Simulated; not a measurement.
# Mn3Si (Fm-3m): further runs

Runs on Mn3Si. Level: LDA. Tasks: single point, equation of state.

All numbers are computed with an electronic-structure code; they aren't measurements. Logs are shortened: lines on timing, memory, paths and dates and some standing lists are left out, and cuts for length are marked.

## Step 1: The crystal as given

Symmetry: Fm-3m, No. 225, cubic system. Conventional cell: a = 5.722 Å, b = 5.722 Å, c = 5.722 Å, α = 90.00°, β = 90.00°, γ = 90.00°. Around Mn (site symmetry -43m) lie 4 Mn at 2.48 Å and 4 Si at 2.48 Å. Mn (site symmetry m-3m) is surrounded by 8 Mn at 2.48 Å. Si (site symmetry m-3m) is surrounded by 8 Mn at 2.48 Å.

## Step 2: Single point, LDA, collinear spin, ferromagnetic start, 11.01 Å³/atom (volume scaled by 0.94)

Contents of input.yaml:

```yaml
crystal:
  lattice:
    - [0.0, 2.802595857, 2.802595857]
    - [2.802595857, 0.0, 2.802595857]
    - [2.802595857, 2.802595857, 0.0]
  atoms:
    - { symbol: Mn, position: [0.75, 0.75, 0.75], spin: 4.0 }
    - { symbol: Mn, position: [0.25, 0.25, 0.25], spin: 4.0 }
    - { symbol: Mn, position: [0.5, 0.5, 0.5], spin: 4.0 }
    - { symbol: Si, position: [0.0, 0.0, 0.0] }
kpoints:
  mp_grid: { grid: [8, 8, 8] }
scf:
  occupations: { method: fermi_dirac, width: 0.05 }
hamiltonian:
  xc: lda
  pseudopotentials: { kind: all_electron, lapw: { basis_error: 0.002 } }
magnetization:
  spin_polarized: true
output:
  forces: true
  stress: true
  eigenvalues: true
```

Potentials or basis: all-electron LAPW, scalar-relativistic.

Command:

```
$ dft run input.yaml --threads 4 --pin off --max-ram 12288MiB --backend cpu --events-out ev --progress --plain --runs-dir out
```

Log:

```text
Warning: RAYON_NUM_THREADS=4 ignored (pool sized by the plan → 4); use --threads N
LAPW: plane waves up to 8.812 Å⁻¹, error target 2.0e-3 eV per atom; small_component_spin mean_spin; Si in spheres of 1.214 Å, 12 of its electrons in bands, Dirac shells []; Mn in spheres of 1.214 Å, 15 of its electrons in bands, Dirac shells [] (how accurate: hamiltonian.pseudopotentials.lapw.basis_error, Limitations)
Engine: dft, x86_64-unknown-linux-gnu
Pseudopotentials: kind: all_electron
Pseudopotential: Mn, LAPW, valence charge 15, lapw/all_electron/scalar/gaussian/Mn, Koelling and Harmon's equation, gaussian nucleus
Pseudopotential: Si, LAPW, valence charge 12, lapw/all_electron/scalar/gaussian/Si, Koelling and Harmon's equation, gaussian nucleus
Functional definition: SPW92
  exchange = slater_x
  correlation = pw_c
Crystal: 4 atoms, lattice volume = 44.026 Å³
Basis set: ecut = 295.8605666514488 eV, 531 PW (Γ), exchange–correlation at level 2
Bands: 42, of which v1, the nominal top of the filled ones, is band 29 counted from 1 (28 counted from 0)
Symmetry: 48 space group operations
Space group: Fm-3m (ITA 225), of the structure as read, at distance tolerance 3.5e-5 Å
Magnetic group: BNS 225.116 (UNI 1618), of the structure as read, at distance tolerance 3.5e-5 Å
k-points: 29 of 512
Non-local potential: Mn, projectors of the file, none
Non-local potential: Si, projectors of the file, none
Initial density: superposition of atomic densities (chi_scale 0.1, normalization cell)
Starting moments: Σ|m| = 12 μB on 3 of 4 sites
Initial wavefunctions: plane waves of lowest kinetic energy (no species holds an atomic orbital)
Functional: x = slater, c = lda
iter 1 solved again at ethr=5.22e-4 eV; its pass at ethr=1.00e-1 eV (dr2=2.98e-1 eV) is discarded
SCF iter   1: F=—  HF=-102282.098911 eV  |F-HF|=—  |Δ(HF+E_count)|=         —  Δρ=1.32e-1 (↑1.31e-1 ↓1.32e-1)  dr2=2.97e-1  dr2_m=6.88e0  M=3.095 μB ∫|m|=3.194 μB  β_m=0.30  ethr=5.22e-4  ⟨swp⟩=2.4  Hψ=17045  notcnv=0
Mixer restart at iter 1: flushing history
[... 15 lines left out ...]
SCF iter  13: F=-102278.574112 eV  HF=-102278.574112 eV  |F-HF|=1.72e-8  |Δ(HF+E_count)|=   6.87e-9  Δρ=1.55e-6 (↑1.55e-6 ↓1.06e-6)  dr2=4.54e-9  dr2_m=5.81e-11  M=1.195 μB ∫|m|=3.079 μB  ethr=2.79e-11  ⟨swp⟩=2.0  Hψ=6510  notcnv=0
SCF 1 converged in 13 iterations: F = -102278.574112 eV  dr2 = 4.54e-9
WARN: the starting moments were not kept: 2 of 3 ended reversed and 1 kept their direction, counting a site from 0.1 μB. The largest reversed, site 1 (counted from 0, in the order of the report's site_moments_mub), started with +4.0 μB and closes at -4.6e-1 μB in its sphere. The net magnetisation is 1.1e0 μB in size, at most 0.1 of the 12 μB that the starting moments add up to as vectors. The SCF closed on another magnetic arrangement than the starting moments describe; that does not show which of the two is lower. To try another start: change the starting moments (crystal.atoms[].spin, magnetization.per_species, magnetization.initial_magnetization, or on a non-collinear deck that types none of these the spinor_matrix: blocks that start its atoms; where the total moment is fixed, keep their sum and leave initial_magnetization as it is; typed ones take the place of any that the run laid by itself, positive ones on a crystal's lanthanoids without a Hubbard term where scf.initial_density.shell_occupations: [] is typed); see also scf.mixing.spin_hold.
SCF converged after 13 iterations
Magnetization: 1.1948 μB (29.0974 up, 27.9026 down)
Absolute magnetization: 3.0793 μB (∫|ρ↑−ρ↓|)
Spin contamination: 0.7238 ħ² per cell (⟨S²⟩ above its minimum at these occupations)
Per-site moments (μB) at R_I (Å): [(-0.4562545134505669, 1.2135595862680615), (-0.4562545134505669, 1.2135595862680615), (2.0558052355324037, 1.2135595862680615), (0.026169555223604313, 1.2135595862680615)]
Free energy (F): -102278.574112 eV
Harris-Foulkes:  -102278.574112 eV  (|F-HF|=1.72e-8)
Internal energy: -102278.535195 eV  (E = F + TS)
E sigma→0 (E₀):  -102278.554654 eV
Entropy (-TS):   -0.038916 eV (-9.729 meV/atom)
Fermi energy:    18.907655 eV
--- Per-component energies (eV) ---
  E_band       = -1124.036875
  E_kinetic    = 103434.972779
  E_xc         = -4638.118871
  E_electrostatic = -201075.389103  (all electrons and nuclei)
  E_smearing   = -0.038916  (= −TS)
  E_closure    = 0.000000  (closes the sum)
  E_atoms      = -102239.590400  (free atoms, spherical and without spin; not in F)
  Σ components = -102278.574112   (vs F -102278.574112, Δ=0.00e0)
  Basis errors (estimates in eV, not in F): energy 4.2e-4 per atom: plane waves 3.4e-4 (1.8e-4 summed), levels above the bands 8.6e-107, relativity 5.3e-9, radial functions 7.4e-5, core shells 3.9e-8; eigenvalues (radial functions only) 3.1e-6; not estimated: angular momenta, meshes, grids; target (lapw.basis_error) 2.0e-3; muffin-tin radii Si 1.214 Å, Mn 1.214 Å
--- Forces (eV/Å), atoms counted from 1 ---
  atom   1  Mn    -0.00000000     0.00000000    -0.00000000
  atom   2  Mn     0.00000000    -0.00000000     0.00000000
  atom   3  Mn    -0.00000000    -0.00000000     0.00000000
  atom   4  Si    -0.00000000     0.00000000    -0.00000000
  max |Σ_I F_I| component: 1.85e-17 eV/Å
--- Stress (GPa, compression-positive) ---
      -13.558103      -0.000000      -0.000000
       -0.000000     -13.558103      -0.000000
       -0.000000      -0.000000     -13.558103
  P = ⅓ Tr σ = -13.5581 GPa (-135.581 kbar)
--- Band table (eV; the first three rows and the last of 58) ---
  k-point 0 ↑: bands = ["-113.9011", "-70.7514", "-70.7514", "-70.7514", "-60.6616", "-59.0453", "-59.0139", "-29.7993", "-29.7993", "-29.7993", "-28.2605", "-28.2605", "-28.2605", "-28.1324", "-28.1324", "-28.1324", "7.6300", "14.8502", "14.8502", "15.0130", "15.0130", "15.0130", "16.3307", "16.3307", "16.3307", "18.9891", "18.9891", "19.5417", "19.5417", "19.5417", "20.2093", "20.2093", "22.9476", "23.9425", "23.9425", "23.9425", "25.2749", "25.2749", "25.2749", "28.9291", "28.9291", "28.9291"]
  k-point 1 ↑: bands = ["-113.9011", "-70.7514", "-70.7514", "-70.7514", "-60.6610", "-59.0445", "-59.0153", "-29.8008", "-29.8008", "-29.7996", "-28.2551", "-28.2551", "-28.2514", "-28.1425", "-28.1363", "-28.1363", "7.8488", "14.6021", "14.6021", "14.7534", "15.4466", "15.4466", "16.2524", "16.3171", "16.3171", "18.9505", "18.9505", "19.2548", "19.3581", "19.3581", "20.1767", "20.1767", "22.8791", "23.7426", "23.8771", "23.8771", "25.1304", "25.3202", "25.3202", "28.5909", "28.5909", "29.5343"]
  k-point 2 ↑: bands = ["-113.9011", "-70.7514", "-70.7514", "-70.7514", "-60.6595", "-59.0421", "-59.0193", "-29.8045", "-29.8045", "-29.7999", "-28.2406", "-28.2406", "-28.2300", "-28.1668", "-28.1476", "-28.1476", "8.4680", "14.0228", "14.4667", "14.4667", "16.0000", "16.0000", "16.0499", "16.3776", "16.3776", "18.7604", "18.7604", "18.8601", "19.0575", "19.0575", "19.9945", "19.9945", "21.6270", "23.5568", "23.7777", "23.7777", "25.1296", "25.1296", "26.3681", "28.7868", "28.7868", "30.0680"]
  k-point 28 ↓: bands = ["-113.8898", "-70.7386", "-70.7386", "-70.7386", "-59.4925", "-59.4925", "-58.4817", "-28.7911", "-28.7258", "-28.6894", "-28.6894", "-28.5836", "-28.5836", "-27.6400", "-27.6400", "-27.6096", "10.4330", "13.6640", "13.6640", "14.9659", "15.8270", "16.7735", "16.7735", "17.1309", "17.5240", "17.5240", "18.1451", "18.4219", "19.8332", "19.8332", "19.9758", "20.0201", "20.2818", "20.2818", "20.7589", "26.0590", "27.0142", "27.5563", "27.5563", "31.5854", "32.3316", "32.3316"]
```

Wall time 9.4 s (4 threads of Intel Xeon Platinum 8488C (Sapphire Rapids), shared host); peak memory 0.69 GiB.

What came out:

| Quantity | Value |
| --- | --- |
| Free energy | -102278.5741 eV |
| Pressure | -13.6 GPa |
| Band gap on the k mesh | none (metal or under the smearing width) |
| Net moment | 1.19 μB per cell |
| Absolute moment | 3.08 μB per cell |
| Site moments | Mn -0.46, +2.06; Si +0.03 μB |

Caveat: the starting moments weren't kept.

## Step 3: Single point, LDA, collinear spin, ferromagnetic start, 11.24 Å³/atom (volume scaled by 0.96)

input.yaml, as its differences from that of step 2:

```diff
@@ -2,5 +2,5 @@
   lattice:
-    - [0.0, 2.802595857, 2.802595857]
-    - [2.802595857, 0.0, 2.802595857]
-    - [2.802595857, 2.802595857, 0.0]
+    - [0.0, 2.8223330979, 2.8223330979]
+    - [2.8223330979, 0.0, 2.8223330979]
+    - [2.8223330979, 2.8223330979, 0.0]
   atoms:
```

Potentials or basis: all-electron LAPW, scalar-relativistic.

Command:

```
$ dft run input.yaml --threads 4 --pin off --max-ram 12288MiB --backend cpu --events-out ev --progress --plain --runs-dir out
```

Wall time 12 s (4 threads of Intel Xeon Platinum 8488C (Sapphire Rapids), shared host); peak memory 0.69 GiB.

It converged, with:

```
Free energy            : -102278.4841 eV
Pressure               : -17.1 GPa
Band gap on the k mesh : none (metal or under the smearing width)
Net moment             : 1.11 μB per cell
Absolute moment        : 3.47 μB per cell
Site moments           : Mn -0.57, +2.20; Si +0.03 μB
```

Caveat: the starting moments weren't kept.

## Step 4: Single point, LDA, collinear spin, ferromagnetic start, 11.47 Å³/atom (volume scaled by 0.98)

input.yaml, as its differences from that of step 3:

```diff
@@ -2,5 +2,5 @@
   lattice:
-    - [0.0, 2.8223330979, 2.8223330979]
-    - [2.8223330979, 0.0, 2.8223330979]
-    - [2.8223330979, 2.8223330979, 0.0]
+    - [0.0, 2.8417980792, 2.8417980792]
+    - [2.8417980792, 0.0, 2.8417980792]
+    - [2.8417980792, 2.8417980792, 0.0]
   atoms:
```

Command:

```
$ dft run input.yaml --threads 4 --pin off --max-ram 12288MiB --backend cpu --events-out ev --progress --plain --runs-dir out
```

Run time: 13 s. Hardware: 4 threads of Intel Xeon Platinum 8488C (Sapphire Rapids), shared host; peak memory 0.69 GiB.

The run converged. Its results:

```yaml
Free_energy: -102278.3742 eV
Pressure: -20.4 GPa
Band_gap_on_the_k_mesh: none (metal or under the smearing width)
Net_moment: 1.06 μB per cell
Absolute_moment: 3.78 μB per cell
Site_moments: Mn -0.66, +2.33; Si +0.03 μB
```

Caveat: the starting moments weren't kept.

## Step 5: Single point, LDA, collinear spin, ferromagnetic start, 11.71 Å³/atom

input.yaml, as its differences from that of step 4:

```diff
@@ -2,5 +2,5 @@
   lattice:
-    - [0.0, 2.8417980792, 2.8417980792]
-    - [2.8417980792, 0.0, 2.8417980792]
-    - [2.8417980792, 2.8417980792, 0.0]
+    - [0.0, 2.861, 2.861]
+    - [2.861, 0.0, 2.861]
+    - [2.861, 2.861, 0.0]
   atoms:
```

Command:

```
$ dft run input.yaml --threads 4 --pin off --max-ram 12288MiB --backend cpu --events-out ev --progress --plain --runs-dir out
```

Wall time 11 s (4 threads of Intel Xeon Platinum 8488C (Sapphire Rapids), shared host); peak memory 0.69 GiB.

It converged, with:

```
Free energy            : -102278.2464 eV
Pressure               : -23.3 GPa
Band gap on the k mesh : none (metal or under the smearing width)
Net moment             : 1.04 μB per cell
Absolute moment        : 4.04 μB per cell
Site moments           : Mn -0.73, +2.44; Si +0.03 μB
```

Caveat: the starting moments weren't kept.

## Step 6: Single point, LDA, collinear spin, ferromagnetic start, 11.94 Å³/atom (volume scaled by 1.02)

input.yaml, as its differences from that of step 5:

```diff
@@ -2,5 +2,5 @@
   lattice:
-    - [0.0, 2.861, 2.861]
-    - [2.861, 0.0, 2.861]
-    - [2.861, 2.861, 0.0]
+    - [0.0, 2.8799475721, 2.8799475721]
+    - [2.8799475721, 0.0, 2.8799475721]
+    - [2.8799475721, 2.8799475721, 0.0]
   atoms:
```

Potentials or basis: all-electron LAPW, scalar-relativistic.

Command:

```
$ dft run input.yaml --threads 4 --pin off --max-ram 12288MiB --backend cpu --events-out ev --progress --plain --runs-dir out
```

Run time: 10 s. Hardware: 4 threads of Intel Xeon Platinum 8488C (Sapphire Rapids), shared host; peak memory 0.63 GiB.

The run converged. Its results:

```
Free energy            : -102278.1027 eV
Pressure               : -25.9 GPa
Band gap on the k mesh : none (metal or under the smearing width)
Net moment             : 1.03 μB per cell
Absolute moment        : 4.27 μB per cell
Site moments           : Mn -0.79, +2.54; Si +0.04 μB
```

Caveat: the starting moments weren't kept.

## Step 7: Single point, LDA, collinear spin, ferromagnetic start, 12.18 Å³/atom (volume scaled by 1.04)

input.yaml, as its differences from that of step 6:

```diff
@@ -2,5 +2,5 @@
   lattice:
-    - [0.0, 2.8799475721, 2.8799475721]
-    - [2.8799475721, 0.0, 2.8799475721]
-    - [2.8799475721, 2.8799475721, 0.0]
+    - [0.0, 2.8986490543, 2.8986490543]
+    - [2.8986490543, 0.0, 2.8986490543]
+    - [2.8986490543, 2.8986490543, 0.0]
   atoms:
```

Command:

```
$ dft run input.yaml --threads 4 --pin off --max-ram 12288MiB --backend cpu --events-out ev --progress --plain --runs-dir out
```

It took 12 s on 4 threads of Intel Xeon Platinum 8488C (Sapphire Rapids), shared host; peak memory 0.62 GiB.

The run converged. Its results:

```
Free energy            : -102277.9445 eV
Pressure               : -28.2 GPa
Band gap on the k mesh : none (metal or under the smearing width)
Net moment             : 1.02 μB per cell
Absolute moment        : 4.46 μB per cell
Site moments           : Mn -0.84, +2.63; Si +0.04 μB
```

Caveat: the starting moments weren't kept.

## Step 8: Single point, LDA, collinear spin, ferromagnetic start, 12.41 Å³/atom (volume scaled by 1.06)

input.yaml, as its differences from that of step 7:

```diff
@@ -2,5 +2,5 @@
   lattice:
-    - [0.0, 2.8986490543, 2.8986490543]
-    - [2.8986490543, 0.0, 2.8986490543]
-    - [2.8986490543, 2.8986490543, 0.0]
+    - [0.0, 2.9171122849, 2.9171122849]
+    - [2.9171122849, 0.0, 2.9171122849]
+    - [2.9171122849, 2.9171122849, 0.0]
   atoms:
```

Command:

```
$ dft run input.yaml --threads 4 --pin off --max-ram 12288MiB --backend cpu --events-out ev --progress --plain --runs-dir out
```

Wall time 12 s (4 threads of Intel Xeon Platinum 8488C (Sapphire Rapids), shared host); peak memory 0.63 GiB.

The run converged. Its results:

- Free energy: -102277.7736 eV
- Pressure: -30.2 GPa
- Band gap on the k mesh: none (metal or under the smearing width)
- Net moment: 1.01 μB per cell
- Absolute moment: 4.64 μB per cell
- Site moments: Mn -0.89, +2.71; Si +0.04 μB

Caveat: the starting moments weren't kept.

## Step 9: Equation of state, LDA, collinear spin, ferromagnetic start

Potentials or basis: all-electron LAPW, scalar-relativistic.

No new run: the results of the series are fitted here.

What came out:

```yaml
Equilibrium_volume: "10.30 Å³/atom (rough: see the caveat)"
Bulk_modulus: 231 GPa (rough)
```

Energy against volume, from the lowest point:
```csv
volume (Å³/atom),energy (meV/atom)
11.007,0.00
11.241,22.50
11.475,49.98
11.709,81.93
11.943,117.85
12.177,157.40
12.412,200.13
```

Caveat: the minimum lies near or beyond the end of the volumes run; the starting moments weren't kept.
